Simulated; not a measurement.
Match the results to the functionals

NbC in space group Fm-3m was relaxed by PAW and its harmonic phonons by finite displacements (negative means unstable) computed by all-electron LAPW, scalar-relativistic, once under each of LDA, PBEsol, r²SCAN.

| quantity | A | B | C |
| --- | --- | --- | --- |
| volume (Å³/atom) | 11.26 | 10.85 | 11.01 |
| cell | a = 4.482 Å | a = 4.427 Å | a = 4.450 Å |
| highest mode | 651 cm⁻¹ | 669 cm⁻¹ | 657 cm⁻¹ |
| lowest at L | 88.6 cm⁻¹ | 120 cm⁻¹ | 113 cm⁻¹ |
| lowest at X | 206 cm⁻¹ | 212 cm⁻¹ | 208 cm⁻¹ |
| highest at Γ | 510 cm⁻¹ | 550 cm⁻¹ | 544 cm⁻¹ |

Problem. Which column belongs to which functional?

Solution. A is r²SCAN, B is LDA, C is PBEsol. The volumes rise from LDA over PBEsol to r²SCAN here. LDA's overbinding makes it the smallest as a rule; the order of the other two is common but has exceptions.

Settings: (A) k mesh 14×14×14, Fermi-Dirac smearing of 0.080 eV, basis error target 1 meV/atom. (B) k mesh 14×14×14, Fermi-Dirac smearing of 0.080 eV, basis error target 0.5 meV/atom. (C) k mesh 16×16×16, Fermi-Dirac smearing of 0.050 eV, basis error target 0.5 meV/atom.

Caveats: responses of metals move with mesh and smearing.

Wall times, where recorded: r2SCAN phonon run, 7.2 min on 2 threads; LDA phonon run, 15 min on 2 threads; PBEsol phonon run, 23 min on one thread. They ran on Intel Xeon 6975P-C (Granite Rapids). Each time covers all that its run computed. The hosts were shared with other jobs. The program was a development build.
